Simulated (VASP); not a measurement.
# EuS (Fm-3m) in VASP: reference runs, part 2 of 2

VASP 6.6.1. Earlier steps stand in the parts before.

### 4 Against experiment

Step 2. Against the measured gap of EuS, 1.72 eV (optical; 300 K; powder; “Crystal-field mediated electronic transitions of EuS up to 35 GPa”, 2022, pmc:8786971), the calculated 0.00 eV is off by -1.72 eV. So large a miss can be the level of theory's own, or it may mean another phase, state or a wrong row. Spin-orbit coupling on Eu is left out. The value is that of PBE on a finite k mesh, which can miss the band edges, without temperature or zero-point motion. Semilocal functionals fall short of measured gaps as a rule. The run's magnetic order (collinear spin, ferromagnetic start) needn't be the measured crystal's.
